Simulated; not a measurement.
PbO (Litharge): the effect of exact exchange

The system is PbO (Litharge).

```
Pb O
1.0
     3.99000    0.00000    0.00000
     0.00000    3.99000    0.00000
     0.00000    0.00000    5.01000
Pb O
2 2
Direct
  0.50000 0.00000 0.76000
  0.00000 0.50000 0.24000
  0.50000 0.50000 0.00000
  0.00000 0.00000 0.00000
```

Alike in all runs:

```yaml
Program: an electronic-structure code
Task: single point
Functional: HSE06 form with a typed share of exact exchange
Potentials_or_basis: built-in PAW
Cutoff: "420 eV (not typed: the program's choice for these potentials)"
k_mesh: 4 × 4 × 3
Occupations: fermi-dirac, width 0.05 eV
Spin: no spin polarisation
```

```tsv
exact exchange	gap on the mesh (eV)	pressure (GPa)	largest force (eV/Å)
0.05	?	?	?
0.1	1.41	1.4	0.27
0.15	1.54	0.6	0.40
0.2	1.68	-0.1	0.53
```

Question: What does the run with exact exchange 0.05 give?

Answer: gap on the mesh 1.28 eV; pressure 2.2 GPa; largest force 0.15 eV/Å.

Worked out: A straight line through the other rows of the gap on the mesh, of slope 2.7 eV per unit of exact exchange, extrapolates to 1.27 eV, against the run's 1.28. A straight line through the other rows of the pressure, of slope -15 GPa per unit of exact exchange, extrapolates to 2.1 GPa, against the run's 2.2. A straight line through the other rows of the largest force, of slope 2.6 eV/Å per unit of exact exchange, extrapolates to 0.14 eV/Å, against the run's 0.15.

Caveats: odd divisions of the mesh miss points on the zone boundary, where band edges often lie, so the gap on the mesh can be too wide; spin-orbit coupling is left out, which as a rule narrows the gap of such compounds by several tenths of an eV; the PAW data sets come from PBE, with cores solved anew for the run's functional, which leaves a small shift of forces and pressure; the thresholds are loose for stress.

A k mesh can miss the band edges.

Run times: 4 timed runs behind this (inputs of 4 atoms) took 9 to 10 s of wall time each, on 2 threads of AMD EPYC 9R45 (Zen 5). Launch command: `dft run input.yaml --threads 2 --pin off --max-ram 5632MiB --backend cpu --events-out ev --progress --plain --runs-dir out`. The hosts were shared, and the program was a development build.
